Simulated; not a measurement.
TaF3 under changes of volume

One of the cells (14.843 Å³/atom); the others are scaled copies at fixed shape and fractional positions:

```xyz
4
Lattice="3.9012 0.0000 0.0000 0.0000 3.9012 0.0000 0.0000 0.0000 3.9012" Properties=species:S:1:pos:R:3 pbc="T T T"
Ta    0.0000    0.0000    0.0000
F     0.0000    0.0000    1.9506
F     0.0000    1.9506    0.0000
F     1.9506    0.0000    0.0000
```

- Program: an electronic-structure code
- Functional: PBEsol
- Potentials or basis: built-in PAW
- Cutoff: 420 eV (not typed: the program's choice for these potentials)
- k mesh: 7 × 7 × 7
- Occupations: fermi-dirac, width 0.05 eV
- Spin: no spin polarisation

```tsv
volume (Å³/atom)	energy over the lowest point (meV/atom)	pressure (GPa)
13.953	234.82	34.5
14.250	175.83	29.4
14.547	125.60	24.8
14.843	83.60	20.6
15.140	49.07	16.7
15.437	?	?
15.734	0.00	10.1
```

**Question.** What does the run at 15.437 Å³/atom give?

**Answer.** Energy over the lowest point 21.52 meV/atom; pressure 13.3 GPa.

Worked out: A Birch-Murnaghan fit of order 3 (a polynomial in V^(-2/3)) to the other rows has no minimum within the range. It gives 21.33 meV/atom at 15.437 Å³/atom, against the run's 21.52, and -dE/dV = 13.2 GPa, against 13.3.

Energies are extrapolated to zero smearing.

Caveats: the PAW data sets come from PBE, with cores solved anew for the run's functional, which leaves a small shift of forces and pressure.

Cost: 7 timed runs behind this (PBEsol single point; inputs of 4 atoms) needed 1.7 to 2.7 s of wall time each (median 1.9 s), on one thread of Intel Xeon at 2.3 GHz. Launch command: `dft run input.yaml --threads 1 --pin off --max-ram 3584MiB --backend cpu --events-out ev --progress --plain --runs-dir out`. The hosts were shared with other jobs. The program was a development build.
